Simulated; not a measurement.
A relaxation computed with an electronic-structure code, from input to last step.

```yaml
crystal:
  lattice:
    - [-5.3913102402, -5.3913102402, 5.3913102402]
    - [5.3913102402, -5.3913102402, -5.3913102402]
    - [5.3913102402, 5.3913102402, 5.3913102402]
  atoms:
    - { symbol: Ti, position: [0.2642313745, 0.0128602778, 0.7635680143], spin: 2.0 }
    - { symbol: Ga, position: [0.0, 0.0, 0.0] }
    - { symbol: Ga, position: [0.5, 0.75, 0.75] }
    - { symbol: Ga, position: [0.25, 0.75, 0.0] }
    - { symbol: Ga, position: [0.0, 0.75, 0.25] }
    - { symbol: Ga, position: [0.75, 0.0, 0.25] }
    - { symbol: Ga, position: [0.5, 0.0, 0.5] }
    - { symbol: Ga, position: [0.0, 0.25, 0.75] }
    - { symbol: Ga, position: [0.75, 0.5, 0.75] }
    - { symbol: Ga, position: [0.5, 0.5, 0.0] }
    - { symbol: Ga, position: [0.25, 0.5, 0.25] }
    - { symbol: Ga, position: [0.0, 0.5, 0.5] }
    - { symbol: Ga, position: [0.75, 0.75, 0.5] }
    - { symbol: Ga, position: [0.75, 0.25, 0.0] }
    - { symbol: Ga, position: [0.5, 0.25, 0.25] }
    - { symbol: Ga, position: [0.25, 0.25, 0.5] }
    - { symbol: P, position: [0.2461785493, 0.7506975378, 0.7455380709] }
    - { symbol: P, position: [0.0, 0.75, 0.0] }
    - { symbol: P, position: [0.5, 0.5, 0.75] }
    - { symbol: P, position: [0.25, 0.5, 0.0] }
    - { symbol: P, position: [0.0, 0.5, 0.25] }
    - { symbol: P, position: [0.75, 0.75, 0.25] }
    - { symbol: P, position: [0.5, 0.75, 0.5] }
    - { symbol: P, position: [-0.0127308432, -0.0136546314, 0.7319962672] }
    - { symbol: P, position: [0.75, 0.25, 0.75] }
    - { symbol: P, position: [0.5059555833, 0.2693068595, 0.0186092596] }
    - { symbol: P, position: [0.25, 0.25, 0.25] }
    - { symbol: P, position: [0.0, 0.25, 0.5] }
    - { symbol: P, position: [0.75, 0.5, 0.5] }
    - { symbol: P, position: [0.75, 0.0, 0.0] }
    - { symbol: P, position: [0.5, 0.0, 0.25] }
    - { symbol: P, position: [0.2551408582, 0.0064237356, 0.5039809914] }
  host:
    lattice:
      - [0.0, 2.6956551201, 2.6956551201]
      - [2.6956551201, 0.0, 2.6956551201]
      - [2.6956551201, 2.6956551201, 0.0]
    atoms:
      - { symbol: Ga, position: [0.0, 0.0, 0.0] }
      - { symbol: P, position: [0.75, 0.75, 0.75] }
basis:
  ecutwfc: 420
  xc_grid: 2
kpoints:
  mp_grid: { grid: [2, 2, 2], shift: [0.5, 0.5, 0.5] }
hamiltonian:
  xc: lda
scf:
  occupations: { method: gaussian, width: 0.01 }
output:
  forces: true
  stress: false
  eigenvalues: true
  populations: true
  charged_corrections:
    defect_position: [0.25, 0.0, 0.75]
    epsilon: [[12.4889, 0.0, 0.0], [0.0, 12.4889, 0.0], [0.0, 0.0, 12.4889]]
magnetization:
  spin_polarized: true
relax:
  adjacent_minimum: "off"
  f_tol: 0.025
  max_steps: 45
```

```bash
dft run input.yaml --threads 4 --pin off --max-ram 8192MiB --backend cpu --events-out ev --progress --plain --runs-dir out
```

Theory: DFT LDA, scalar-relativistic, plane waves, PAW.

The cell holds a point defect: Ti on a Ga site (a), neutral.

Of 4 frames 3 are shown, positions in Å and forces in eV/Å; the SCF threshold varies from step to step.

```xyz
32
Lattice="-5.3913 -5.3913 5.3913 5.3913 -5.3913 -5.3913 5.3913 5.3913 5.3913" Properties=species:S:1:pos:R:3:forces:R:3 pbc="T T T" step=1 free_energy_over_end_meV_per_atom=9.85
Ti    2.7614    2.6227    5.4719    0.0352    0.3446   -0.7608
Ga    0.0000    0.0000    0.0000   -0.2687   -0.1665   -0.2600
Ga    5.3913   -2.6957    2.6957    0.0087    0.0599   -0.0356
Ga    2.6957   -5.3913   -2.6957   -0.0697   -0.0202   -0.0822
Ga    5.3913   -2.6957   -2.6957    0.1003   -0.0983    0.0797
Ga   -2.6957   -2.6957    5.3913   -0.0051    0.0087    0.0365
Ga    0.0000    0.0000    5.3913   -0.0875   -0.1173    0.0637
Ga    5.3913    2.6957    2.6957   -0.1239    0.1284    0.0095
Ga    2.6957   -2.6957    5.3913   -0.0107   -0.0289   -0.0067
Ga    0.0000   -5.3913    0.0000    0.5858   -0.5823   -0.4873
Ga    2.6957   -2.6957    0.0000    0.0315   -0.0021    0.0089
Ga    5.3913    0.0000    0.0000   -0.1707    0.1659   -0.1497
Ga    2.6957   -5.3913    2.6957   -0.6998    0.7654   -0.7697
Ga   -2.6957   -5.3913    2.6957    0.1917    0.0611   -0.0825
Ga    0.0000   -2.6957    2.6957    0.5500    0.4232    0.5171
Ga    2.6957    0.0000    2.6957    0.1344   -0.1681   -0.1850
P     6.7394   -1.3550    1.2994   -0.0364    0.0714    0.6090
P     4.0435   -4.0435   -4.0435    0.0287    0.0127    0.0148
P     4.0435   -1.3478    4.0435   -0.0067    0.0019    0.0165
P     1.3478   -4.0435   -1.3478   -0.0222    0.0279    0.0011
P     4.0435   -1.3478   -1.3478   -0.0104   -0.0491    0.0337
P     1.3478   -6.7391    1.3478    0.0473   -0.0808   -0.0947
P     4.0435   -4.0435    1.3478   -0.0502    0.0493   -0.0631
P     3.9414    4.0887    3.9514    1.2191   -0.9577    1.3492
P     1.3478   -1.3478    6.7391    0.0537    0.0047   -0.0241
P    -1.1755   -4.0794    1.3762   -1.2369   -0.2572    0.4294
P     1.3478   -1.3478    1.3478   -0.0047   -0.0269   -0.0694
P     4.0435    1.3478    1.3478    0.0300   -0.0369   -0.0366
P     1.3478   -4.0435    4.0435    0.0651    0.0937    0.0758
P    -4.0435   -4.0435    4.0435    0.0707    0.0404   -0.0501
P    -1.3478   -1.3478    4.0435   -0.0722   -0.0692   -0.0268
P     1.3762    1.3069    4.0580   -0.2765    0.4021   -0.0606
32
Lattice="-5.3913 -5.3913 5.3913 5.3913 -5.3913 -5.3913 5.3913 5.3913 5.3913" Properties=species:S:1:pos:R:3:forces:R:3 pbc="T T T" step=2 free_energy_over_end_meV_per_atom=1.57
Ti    2.7209    2.6645    5.4238    0.0185    0.0520   -0.1435
Ga    0.0125    0.0097    0.0007   -0.0809   -0.0611   -0.1153
Ga    5.3779   -2.6960    2.7035    0.0133    0.0342   -0.0336
Ga    2.6974   -5.3781   -2.6897   -0.0527   -0.0280   -0.0313
Ga    5.3916   -2.6827   -2.7076    0.0503   -0.0707    0.0359
Ga   -2.6879   -2.7046    5.3906    0.0051   -0.0054    0.0002
Ga   -0.0114   -0.0106    5.3818   -0.0479   -0.0601    0.0277
Ga    5.4018    2.6933    2.6853   -0.0411    0.0504   -0.0012
Ga    2.7068   -2.6955    5.3951    0.0053   -0.0004    0.0024
Ga    0.0076   -5.4046    0.0054    0.2519   -0.1999   -0.1781
Ga    2.6962   -2.7000   -0.0026   -0.0100   -0.0101    0.0067
Ga    5.3897    0.0090   -0.0076   -0.0435    0.0551   -0.0528
Ga    2.7171   -5.3958    2.6995   -0.3188    0.3164   -0.3346
Ga   -2.7026   -5.4104    2.7063    0.1363    0.0653   -0.0648
Ga    0.0139   -2.7036    2.7073    0.2333    0.1546    0.1774
Ga    2.6889   -0.0044    2.6835    0.0598   -0.0932   -0.0740
P     6.7223   -1.3351    1.3446    0.0433   -0.0011    0.2013
P     4.0517   -4.0420   -4.0418   -0.0267    0.0169   -0.0154
P     4.0377   -1.3407    4.0444    0.0045   -0.0390    0.0215
P     1.3417   -4.0429   -1.3432    0.0489    0.0131   -0.0048
P     4.0464   -1.3550   -1.3420   -0.0184    0.0100   -0.0132
P     1.3696   -6.7439    1.3434   -0.0335    0.0005    0.0137
P     4.0441   -4.0427    1.3395    0.0058   -0.0089    0.0233
P     4.0235    4.0649    4.0082    0.4870   -0.2793    0.4096
P     1.3509   -1.3483    6.7277   -0.0031   -0.0152    0.0187
P    -1.2609   -4.0793    1.3815   -0.5670   -0.0815    0.1112
P     1.3453   -1.3573    1.3398    0.0307    0.0138    0.0126
P     4.0479    1.3428    1.3471   -0.0328    0.0347   -0.0184
P     1.3703   -4.0436    4.0504   -0.0386   -0.0099   -0.0132
P    -4.0367   -4.0380    4.0361   -0.0223   -0.0158    0.0362
P    -1.3562   -1.3594    4.0336    0.0311    0.0138    0.0357
P     1.3426    1.3231    4.0343   -0.0878    0.1489   -0.0399
32
Lattice="-5.3913 -5.3913 5.3913 5.3913 -5.3913 -5.3913 5.3913 5.3913 5.3913" Properties=species:S:1:pos:R:3:forces:R:3 pbc="T T T" step=4 free_energy_over_end_meV_per_atom=0.00
Ti    2.7026    2.6911    5.3915   -0.0002    0.0025   -0.0042
Ga    0.0178    0.0092    0.0010   -0.0031   -0.0006   -0.0040
Ga    5.3830   -2.6994    2.7077    0.0009    0.0008    0.0022
Ga    2.7015   -5.3819   -2.6837   -0.0018   -0.0029    0.0039
Ga    5.3846   -2.6960   -2.7090   -0.0027   -0.0072    0.0049
Ga   -2.6904   -2.7007    5.3913    0.0022    0.0022   -0.0040
Ga   -0.0096   -0.0166    5.3911    0.0038   -0.0015   -0.0006
Ga    5.4096    2.6909    2.6822   -0.0042    0.0035    0.0034
Ga    2.7021   -2.6994    5.3927    0.0009    0.0033   -0.0032
Ga    0.0186   -5.4091   -0.0011   -0.0033    0.0026   -0.0048
Ga    2.7006   -2.6991   -0.0012   -0.0004    0.0025   -0.0032
Ga    5.3834    0.0103   -0.0030   -0.0005   -0.0049    0.0055
Ga    2.6993   -5.3801    2.6806    0.0036    0.0003    0.0017
Ga   -2.6936   -5.4078    2.7080    0.0078    0.0013    0.0007
Ga    0.0196   -2.6988    2.7098   -0.0052    0.0049   -0.0006
Ga    2.7012   -0.0164    2.6811   -0.0013   -0.0026    0.0075
P     6.7230   -1.3301    1.3669    0.0017   -0.0011    0.0035
P     4.0442   -4.0475   -4.0478   -0.0017    0.0030   -0.0063
P     4.0423   -1.3504    4.0486    0.0003   -0.0015    0.0011
P     1.3520   -4.0419   -1.3423    0.0014    0.0031   -0.0028
P     4.0487   -1.3561   -1.3430   -0.0022   -0.0022   -0.0017
P     1.3601   -6.7484    1.3474   -0.0043   -0.0013    0.0016
P     4.0490   -4.0401    1.3406    0.0033   -0.0029    0.0035
P     4.0684    4.0627    4.0202    0.0077   -0.0104    0.0081
P     1.3577   -1.3506    6.7323    0.0007   -0.0012   -0.0009
P    -1.3196   -4.0693    1.3702   -0.0061    0.0011   -0.0017
P     1.3520   -1.3578    1.3414    0.0000    0.0023   -0.0002
P     4.0434    1.3492    1.3481   -0.0005    0.0043   -0.0011
P     1.3604   -4.0473    4.0499   -0.0028    0.0010   -0.0031
P    -4.0336   -4.0411    4.0425   -0.0006    0.0007   -0.0008
P    -1.3496   -1.3580    4.0423    0.0040    0.0002   -0.0031
P     1.3317    1.3233    4.0222    0.0024    0.0005   -0.0014
```

The run took 4.5 min on 4 threads of Intel(R) Xeon(R) Processor @ 2.70GHz, with other jobs on the host, peak memory 2.5 GiB.